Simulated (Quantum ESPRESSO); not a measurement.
Input of a Quantum ESPRESSO 7.5 run:

File pw.in:

```
&CONTROL
  calculation = 'scf'
  prefix = 'pwscf'
  outdir = './tmp'
  pseudo_dir = './pseudo'
  tprnfor = .true.
  disk_io = 'low'
/
&SYSTEM
  ibrav = 0
  celldm(1) = 8
  nat = 4
  ntyp = 1
  ecutwfc = 44
  nbnd = 15
  input_dft = 'pbe0'
  occupations = 'smearing'
  smearing = 'fd'
  degauss = 0.00367493
  nqx1 = 4
  nqx2 = 4
  nqx3 = 3
  ecutfock = 88
/
&ELECTRONS
  conv_thr = 1d-07
  electron_maxstep = 120
  mixing_beta = 0.5
  adaptive_thr = .true.
/
ATOMIC_SPECIES
P     30.9738 P_ONCV_PBE-1.2.upf
CELL_PARAMETERS alat
  0.3892229035355  -1.2909280701484   0.0000000000000
  0.3892229035355   1.2909280701484   0.0000000000000
  0.0000000000000   0.0000000000000   1.0732783594003
ATOMIC_POSITIONS crystal
P      0.9041431300    0.0958568700    0.5888151700
P      0.0958568700    0.9041431300    0.4111848300
P      0.5958568700    0.4041431300    0.0888151700
P      0.4041431300    0.5958568700    0.9111848300
K_POINTS automatic
4 4 3 0 0 0
```

The input pp_density.in:

```
&INPUTPP
  prefix = 'pwscf'
  outdir = './tmp'
  filplot = 'density.dat'
  plot_num = 0
/
&PLOT
  nfile = 1
  filepp(1) = 'density.dat'
  iflag = 3
  output_format = 6
  fileout = 'density.cube'
/
```

File pp_potential.in:

```
&INPUTPP
  prefix = 'pwscf'
  outdir = './tmp'
  filplot = 'potential.dat'
  plot_num = 11
/
&PLOT
  nfile = 1
  filepp(1) = 'potential.dat'
  iflag = 3
  output_format = 6
  fileout = 'potential.cube'
/
```

pp_elf.in

```
&INPUTPP
  prefix = 'pwscf'
  outdir = './tmp'
  filplot = 'elf.dat'
  plot_num = 8
/
&PLOT
  nfile = 1
  filepp(1) = 'elf.dat'
  iflag = 3
  output_format = 6
  fileout = 'elf.cube'
/
```

Potentials or basis: SG15 PBE 1.2.

The run is started by

```console
$ OMP_NUM_THREADS=1 mpirun -n 2 pw.x -nk 2 -in pw.in > pw.out
$ OMP_NUM_THREADS=1 mpirun -n 1 pp.x -in pp_density.in > pp_density.out
$ OMP_NUM_THREADS=1 mpirun -n 1 pp.x -in pp_potential.in > pp_potential.out
$ OMP_NUM_THREADS=1 mpirun -n 1 pp.x -in pp_elf.in > pp_elf.out
```

(1) Predict the band gap on the k mesh.

## Answers

(1) 1.36 eV, direct.

Caveat: the k mesh is coarse (spacing up to 0.50 Å⁻¹), so the values aren't converged, least of all with exact exchange; an odd mesh through Γ misses points on the zone boundary, where band edges often lie.

Run time: the PBE0 single point behind this (4 atoms in its input) took 9.2 min of wall time on 2 MPI ranks of Arm Neoverse V1. The host was shared with other jobs, which can slow a run.
